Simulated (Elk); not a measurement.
Runs of Elk 11.2.3 (patched build) on BP. Symmetry: F-43m, No. 216, cubic system. The conventional cell has a = 4.538 Å, b = 4.538 Å, c = 4.538 Å, α = 90.00°, β = 90.00°, γ = 90.00°. P (site symmetry -43m) is surrounded by 4 B at 1.97 Å. B (site symmetry -43m) has 4 P at 1.97 Å as nearest neighbours. 

| task | level | potentials or basis | band path | tasks | muffin-tin radii | gmaxvr | lmaxapw | rgkmax | gap on the mesh (eV) |
| --- | --- | --- | --- | --- | --- | --- | --- | --- | --- |
| band structure | TB-mBJ | APW+lo | G-X-W-K-G-L-U-W-L-K | [0, 21] | B 1.56, P 1.9 bohr | 14 | 9 | 8 | 1.93 |
| band structure | PBEsol | APW+lo | G-X-W-K-G-L-U-W-L-K | [0, 21, 33, 43, 53] | P 1.94, B 1.59 bohr | 14 | 9 | 8 | (a) |
| single point | PBE | APW+lo | - | [0] | B 1.56, P 1.9 bohr | 14 | 9 | 8 | 1.25 |
| single point | PBE | APW+lo converged | - | [0, 33, 43, 53] | B 1.56, P 1.9 bohr | 20 | 10 | 10 | 1.25 |

Alike in all rows: no spin polarisation; cell as given; k mesh 10 × 10 × 10; smearing fermi-dirac 0.05 eV.

**Question.** Fill in the values left out.

**Answer.** (a) 1.14.

Caveats: this is a model potential without an energy functional, so only levels have meaning (some runs).

A k mesh can miss the band edges.

Not every run made on this cell is shown here.

Wall time of the runs with 2 atoms in the input: PBEsol band structure, 36 s on 2 threads of Arm Neoverse V1; TB-mBJ band structure, 47 s on 4 threads of Intel Xeon Platinum 8375C (Ice Lake); PBE single point (2 runs), 13 s to 1.8 min each on 4 threads of Arm Neoverse V2. Launch command of the longest: `OMP_NUM_THREADS=4 elk`. This isn't a like-for-like benchmark. The hosts were shared with other jobs.
